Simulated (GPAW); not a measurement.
# HfS2 (P-3m1) in GPAW: settings compared, part 2 of 2

GPAW 26.7.0.

## 3. Band structure, WC, spin-orbit coupling, no magnetisation

Input file run.py:

```python
import numpy as np
from ase.dft.bandgap import bandgap
from ase.io import write
from ase.spacegroup import crystal
from ase.units import GPa
from gpaw import GPAW, PW, setup_paths
from gpaw.spinorbit import soc_eigenstates

setup_paths.insert(0, '.')

# Hf 1a
# S 2d
atoms = crystal(['Hf', 'S'],
                basis=[[0.0, 0.0, 0.0],
                       [0.3333333333, 0.6666666667, 0.23604795]],
                spacegroup=164, setting=1,  # P-3m1
                cellpar=[3.63966418, 3.63966418, 6.05556247, 90.0, 90.0, 120.0],
                primitive_cell=True)

calc = GPAW(mode=PW(600),
            xc='WC',
            kpts={'size': (6, 6, 3), 'gamma': True},
            occupations={'name': 'fermi-dirac', 'width': 0.05},
            nbands=24,
            convergence={'density': 1e-05, 'energy': 1e-05},
            maxiter=150,
            txt='gpaw.txt')
atoms.calc = calc
energy = atoms.get_potential_energy()
forces = atoms.get_forces()
stress = atoms.get_stress()
calc.write('gs.gpw')
write('result.traj', atoms)
print(f'Energy: {energy:.6f} eV')
print('Forces (eV/A):')
print(forces.round(4))
print('Stress (GPa):', (stress / GPa).round(3))
print('Fermi level:', round(calc.get_fermi_level(), 4), 'eV')
print(f'Gap: {bandgap(calc)[0]:.4f} eV, direct: {bandgap(calc, direct=True)[0]:.4f} eV')

path = atoms.cell.bandpath('GMKGALHA,LM,KH', npoints=60, eps=1e-4)
bs_calc = calc.fixed_density(kpts=path, symmetry='off', nbands=38,
                             convergence={'bands': 'CBM+6.0', 'eigenstates': 1e-6}, txt='bands.txt')
bs = bs_calc.band_structure()
bs.write('bs.json')
print(f'Gap on the path: {bandgap(bs_calc)[0]:.4f} eV')

soc = soc_eigenstates(bs_calc, theta=0, phi=0)
np.savetxt('soc_bands.dat', soc.eigenvalues(), fmt='%.4f')
mesh = soc_eigenstates('gs.gpw', theta=0, phi=0)
np.savetxt('soc_mesh.dat', mesh.eigenvalues(), fmt='%.4f')
print('Fermi level with spin-orbit coupling:', round(mesh.fermi_level, 4), 'eV')
```

Potentials or basis: PAW data sets generated in the run's folder for this functional, pw.

Run with:

```
> gpaw-setup -f WC Hf S
> OMP_NUM_THREADS=1 python run.py
```

gpaw.txt:

```text
__  _  _
 | _ |_)|_||  |
 |__||  | ||/\| - 26.7.0

Input parameters:
  mode=PW(ecut=600.0),
  convergence={'density': 1e-05, 'energy': 1e-05},
  kpts=MonkhorstPack(size=(6, 6, 3), gamma=True),
  maxiter=150,
  nbands=24,
  occupations=Occupations(name='fermi-dirac', width=0.05),
  xc=XC(name='WC')

Diagonalizing LCAO Hamiltonian
Converting LCAO to pw mode

            S

        S

       Hf

Atoms  # Å, Bohr magnetons
|   | symbol |         x |        y |        z |    initial magnetic moments |
|---|--------|-----------|----------|----------|-----------------------------|
| 0 |     Hf |  0.000000 | 0.000000 | 0.000000 | ( 0.0000,  0.0000,  0.0000) |
| 1 |      S | -0.000000 | 2.101361 | 1.429403 | ( 0.0000,  0.0000,  0.0000) |
| 2 |      S |  1.819832 | 1.050681 | 4.626159 | ( 0.0000,  0.0000,  0.0000) |

Unit cell  # Å
| periodic |         x |        y |        z |  lengths |     angles |
|----------|-----------|----------|----------|----------|------------|
|      yes |  3.639664 | 0.000000 | 0.000000 | 3.639664 |  90.000000 |
|      yes | -1.819832 | 3.152042 | 0.000000 | 3.639664 |  90.000000 |
|      yes |  0.000000 | 0.000000 | 6.055562 | 6.055562 | 120.000000 |

Number of symmetries: 12
Symmetry operations  # r_c * U_cc + t_c -> r_c
|    | kind |            matrix            |
|----|------|------------------------------|
|  0 |  σ   |  1, 1, 0,  0,-1, 0,  0, 0, 1 |
|  1 |  S6  |  1, 1, 0, -1, 0, 0,  0, 0,-1 |
|  2 |  E   |  1, 0, 0,  0, 1, 0,  0, 0, 1 |
|  3 |  C2  |  1, 0, 0, -1,-1, 0,  0, 0,-1 |
[... 141 lines left out ...]
|iter     | |      energy | eigst |  dens |
|---------|-|-------------|-------|-------|
|iter:   1| |  -22.178990 | -0.05 |       |
|iter:   2| |  -22.002489 | -1.92 | -1.04 |
|iter:   3| |  -21.404553 | -1.35 | -1.08 |
|iter:   4| |  -21.397988 | -2.60 | -1.60 |
|iter:   5| |  -21.393851 | -3.37 | -1.86 |
|iter:   6| |  -21.392512 | -3.83 | -2.12 |
|iter:   7| |  -21.392517 | -5.61 | -3.38 |
|iter:   8| |  -21.392518c| -6.94 | -3.81 |
|iter:   9| |  -21.392518c| -7.51c| -4.61 |
|iter:  10| |  -21.392518c| -8.28c| -5.51c|

Converged in 10 steps
Energy contributions relative to reference atoms: (reference = -431557.074624)

Energy contributions:
  Kinetic:          17.854471
  Coulomb:         -20.893979
  Zero:             -0.224978
  External:          0.000000
  Xc:              -18.128032
  Entropy:          -0.000001
  Spinorbit:         0.000000
  ----------------------------
  Free energy:     -21.392519
  Extrapolated:    -21.392518

dipole moment: (-6.624177, -11.473411, -22.042209)  # |e|*Ang

Fermi level: 5.283
Eigenvalues  # (at kpt = [0.000, 0.000, 0.000])
| band index |      eig [eV] | occ [0-2] |
|------------|---------------|-----------|
|          0 |       -57.118 |     2.000 |
|        ... |               |           |
|          4 |        -8.277 |     2.000 |
|          5 |        -6.617 |     2.000 |
|          6 |         0.142 |     2.000 |
|          7 |         1.960 |     2.000 |
|          8 |         1.960 |     2.000 |
|          9 |         4.653 |     2.000 |
[... 8 lines left out ...]
|         18 |        10.486 |     0.000 |
|         19 |        14.245 |     0.000 |
|        ... |               |           |
|         23 |        18.748 |     0.000 |

Gap: 1.185 eV
Transition (v -> c):
  (s=0, k=0, n=11, [0.00, 0.00, 0.00]) -> (s=0, k=16, n=12, [0.50, 0.50, 0.33])
Direct/indirect transitions are different
Direct gap: 1.891 eV
Transition at: (s=0, k=7, n=11, [0.33, 0.00, -0.33])

Forces  # eV/Ang
|        x |        y |        z |
|----------|----------|----------|
|  0.00000 |  0.00000 |  0.00000 |  # Hf   0
| -0.00000 | -0.00000 |  0.02020 |  # S    1
|  0.00000 |  0.00000 | -0.02020 |  # S    2

Stress tensor  # eV/Ang^3
|         x |         y |        z |
|-----------|-----------|----------|
|  0.009504 | -0.000000 | 0.000000 |
| -0.000000 |  0.009504 | 0.000000 |
|  0.000000 |  0.000000 | 0.000672 |

# Writing to gs.gpw (mode='')
```

stdout:

```text
Energy: -21.392518 eV
Forces (eV/A):
[[ 0.      0.      0.    ]
 [-0.     -0.      0.0202]
 [ 0.      0.     -0.0202]]
Stress (GPa): [ 1.523  1.523  0.108  0.     0.    -0.   ]
Fermi level: 5.2834 eV
Gap: 1.1855 eV, direct: 1.8907 eV
Gap on the path: 1.0993 eV
Fermi level with spin-orbit coupling: 5.2983 eV
```

Results:

```yaml
Free_energy: -21.3925 eV
Pressure: -1.1 GPa
Largest_force: 0.020 eV/Å
Band_gap_on_the_k_mesh: 1.09 eV, indirect (least direct gap 1.82 eV)
Band_gap_along_the_path: 1.03 eV, indirect (least direct gap 1.82 eV)
```

Forces on the atoms (eV/Å):
```
Hf   0.000  0.000  0.000
S    0.000  0.000  0.020
S    0.000  0.000 -0.020
```

Stress tensor (GPa, compression positive):
```
-1.52  0.00  0.00
 0.00 -1.52  0.00
 0.00  0.00 -0.11
```

Levels at the corners of the path, in eV from the valence-band top:
| point | band 21 | band 22 | band 23 | band 24 | band 25 | band 26 | band 27 | band 28 |
| --- | --- | --- | --- | --- | --- | --- | --- | --- |
| Γ | -0.06 | -0.06 | 0.00 | 0.00 | 1.82 | 1.82 | 1.87 | 1.87 |
| M | -1.82 | -1.82 | -1.24 | -1.24 | 1.18 | 1.18 | 3.75 | 3.75 |
| K | -2.06 | -2.06 | -1.63 | -1.63 | 2.44 | 2.44 | 3.47 | 3.47 |
| Γ | -0.06 | -0.06 | 0.00 | 0.00 | 1.82 | 1.82 | 1.87 | 1.87 |
| A | -0.25 | -0.25 | -0.09 | -0.09 | 1.81 | 1.81 | 1.84 | 1.84 |
| L | -1.18 | -1.18 | -0.86 | -0.86 | 1.03 | 1.03 | 3.77 | 3.77 |
| H | -1.82 | -1.82 | -1.81 | -1.81 | 2.60 | 2.60 | 3.19 | 3.19 |
| A | -0.25 | -0.25 | -0.09 | -0.09 | 1.81 | 1.81 | 1.84 | 1.84 |
| L | -1.18 | -1.18 | -0.86 | -0.86 | 1.03 | 1.03 | 3.77 | 3.77 |
| M | -1.82 | -1.82 | -1.24 | -1.24 | 1.18 | 1.18 | 3.75 | 3.75 |
| K | -2.06 | -2.06 | -1.63 | -1.63 | 2.44 | 2.44 | 3.47 | 3.47 |
| H | -1.82 | -1.82 | -1.81 | -1.81 | 2.60 | 2.60 | 3.19 | 3.19 |

Caveat: spin-orbit coupling was added after a scalar SCF, so levels and gaps hold it while energy, forces, pressure and moments don't; this program's spin-orbit splittings come out too wide for heavy elements; this functional lacks dispersion, which binds the layers, so the pressure and a relaxed spacing across them are unreliable.

## 4. Equation of state, PBE

Input file run.py:

```python
from ase import Atoms
from ase.eos import EquationOfState
from ase.io import Trajectory
from ase.units import GPa
from gpaw import GPAW, PW

atoms = Atoms(['Hf', 'S', 'S'],
              cell=[[3.63966418, 0.0, 0.0],
                    [-1.81983209, 3.1520416411, 0.0],
                    [0.0, 0.0, 6.05556247]],
              scaled_positions=[[0.0, 0.0, 0.0],
                                [0.3333333333, 0.6666666667, 0.23604795],
                                [0.6666666667, 0.3333333333, 0.76395205]],
              pbc=True)

traj = Trajectory('eos.traj', 'w')
volumes, energies = [], []
for x in [0.94, 0.96, 0.98, 1.0, 1.02, 1.04, 1.06]:
    a = atoms.copy()
    a.set_cell(atoms.cell * x**(1 / 3), scale_atoms=True)
    calc = GPAW(mode=PW(600),
                xc='PBE',
                kpts={'size': (6, 6, 3), 'gamma': True},
                occupations={'name': 'fermi-dirac', 'width': 0.05},
                setups={'S': 'v3'},
                nbands=-12,
                convergence={'density': 1e-05, 'energy': 1e-05},
                maxiter=150,
                txt=f'eos-{x:.2f}.txt')
    a.calc = calc
    energies.append(a.get_potential_energy(force_consistent=True))
    volumes.append(a.get_volume())
    p = -a.get_stress()[:3].mean() / GPa
    calc.write(f'eos-{x:.2f}.gpw')
    traj.write(a)
    print(f'{x:.2f} {volumes[-1]:10.4f} A^3 {energies[-1]:14.6f} eV {p:9.3f} GPa', flush=True)

v0, e0, B = EquationOfState(volumes, energies, eos='birchmurnaghan').fit()
print(f'V0 = {v0:.4f} A^3, E0 = {e0:.6f} eV, B0 = {B / GPa:.2f} GPa')
```

Potentials or basis: GPAW PAW data sets (gpaw-data 1.2.1), newer versions, pw.

Run with:

```
> OMP_NUM_THREADS=1 python run.py
```

The run converged. Its results:

* Equilibrium volume: 23.67 Å³/atom
* Bulk modulus at fixed shape and positions: 92 GPa
* Pressure derivative of the bulk modulus: 4.1

Energy against volume, from the lowest point:
```csv
volume (Å³/atom),energy (meV/atom)
21.768,50.43
22.231,27.80
22.694,12.30
23.157,3.23
23.620,0.00
24.084,2.04
24.547,8.86
```

Caveat: the cell was scaled at fixed shape and fractional positions, which overstates the stiffness of a crystal with free parameters, most of all of layers and chains; this functional lacks dispersion, which binds the layers, so the pressure and a relaxed spacing across them are unreliable.

## 5. Summary

```tsv
task	level	potentials or basis	spin	cell	k mesh	cutoff (eV)	smearing	convergence	displacement	relaxed first	data set	band path	gap on the mesh (eV)	pressure (GPa)
Born charges	PBE+D3(BJ)	GPAW PAW data sets (gpaw-data 1.2.1), newer versions, pw	off	atoms relaxed	5 × 5 × 3	510	fermi-dirac 0.01 eV	density=1e-06 eigenstates=1e-09	0.02	ions	S v3	-	1.24	-1.3
band structure	WC	PAW data sets generated in the run's folder for this functional, pw	SOC, no magnetisation	as given	6 × 6 × 3	600	fermi-dirac 0.05 eV	-	-	-	-	GMKGALHA,LM,KH	1.09	-1.1
equation of state	PBE	GPAW PAW data sets (gpaw-data 1.2.1), newer versions, pw	off	as given	6 × 6 × 3	600	fermi-dirac 0.05 eV	-	-	-	S v3	-	-	-
```

Caveats: this functional lacks dispersion, which binds the layers, so the pressure and a relaxed spacing across them are unreliable (some runs); the cutoff is short for stress and forces, so pressures can be off by a GPa or more (some runs); the LO-TO splitting is left out (some runs); spin-orbit coupling is left out, which moves the levels of the heavy elements (some runs); an odd mesh through Γ misses points on the zone boundary, where band edges often lie (some runs); spin-orbit coupling was added after a scalar SCF, so levels and gaps hold it while energy, forces, pressure and moments don't (some runs); this program's spin-orbit splittings come out too wide for heavy elements (some runs).

Total energies depend on the potentials used, so only differences within one code and one set of settings carry meaning.

## 6. How close it comes

Step 2. The gap isn't set beside the measured one, since this odd mesh misses points on the zone boundary.

Step 3. Measured gap of HfS2: 1.96 eV (indirect; quoted in “Stress-Tuned Optical Transitions in Layered 1T-MX2 (M= Hf, Zr, Sn; X= S, Se) Crystals”, 2022, arxiv:2210.12074). This calculation gives 1.03 eV (-0.93 eV). The value is that of WC, without temperature or zero-point motion. Semilocal functionals fall short of measured gaps as a rule. The cell is a database's relaxed one, not the measured one, which moves gaps too.
